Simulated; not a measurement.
Runs of the program on TiAs. The structure is hexagonal, space group P6_3/mmc (No. 194). The conventional cell has a = 3.680 Å, b = 3.680 Å, c = 6.024 Å, α = 90.00°, β = 90.00°, γ = 120.00°. As (site symmetry -6m2) has 6 Ti at 2.60 Å as nearest neighbours. Ti (site symmetry -3m) is surrounded by 6 As at 2.60 Å. The cell is a database's computed one.

```csv
task,level,cell,k mesh,smearing,gap on the mesh (eV),pressure (GPa),relaxed volume (Å³/atom)
single point,PBE,as given,8 × 8 × 5,gaussian 0.024 eV,none,1.1,-
single point,PBE,as given,8 × 8 × 5,gaussian 0.018 eV,none,1.1,-
single point,PBE,as given,8 × 8 × 5,gaussian 0.017 eV,none,1.1,-
single point,PBE,as given,8 × 8 × 5,gaussian 0.016 eV,none,1.1,-
single point,PBE,as given,8 × 8 × 5,gaussian 0.03 eV,none,1.1,-
single point,PBE,as given,8 × 8 × 5,gaussian 0.029 eV,none,1.1,-
single point,PBE,as given,8 × 8 × 5,gaussian 0.023 eV,none,1.1,-
single point,PBE,as given,8 × 8 × 5,gaussian 0.026 eV,none,1.1,-
relaxation of cell and atoms,BLYP+D3(BJ),relaxed,8 × 8 × 5,fermi-dirac 0.05 eV,none,0.0,(a)
single point,PBE,as given,8 × 8 × 5,gaussian 0.025 eV,none,1.1,-
relaxation of cell and atoms,BLYP+D4,relaxed,8 × 8 × 5,fermi-dirac 0.05 eV,none,0.0,17.72
phonons,LDA,as given,6 × 6 × 4,fermi-dirac 0.05 eV,none,-,-
```

Alike in all rows: potentials or basis built-in PAW; no spin polarisation; cutoff (eV) 420.

Problem. Estimate the missing entries.

Solution. (a) 16.85.

Caveats: the PAW data sets come from PBE, with cores solved anew for the run's functional, which leaves a small shift of forces and pressure (some runs); the plane-wave basis is chosen anew once the cell has moved, so the energies of steps on either side of that aren't comparable (some runs); pairwise dispersion overbinds metals, which lowers pressure and volume (some runs).

A k mesh can miss the band edges, and the runs leave out spin-orbit coupling on As.

A gap of «none» marks a metal or a gap under the smearing width.

Wall times: PBE single point (9 runs, 4 atoms), 2.2 to 2.3 s each; BLYP+D4 cell relaxation (4 atoms), 12 s; BLYP+D3(BJ) cell relaxation (4 atoms), 13 s; LDA phonon run, 33 s. They ran on one thread of Intel Xeon at 2.3 GHz. Launch command: `dft run input.yaml --threads 1 --pin off --max-ram 3584MiB --backend cpu --events-out ev --progress --plain --runs-dir out`. This isn't a like-for-like benchmark. The hosts were shared, so the times are rough. The program was a development build.
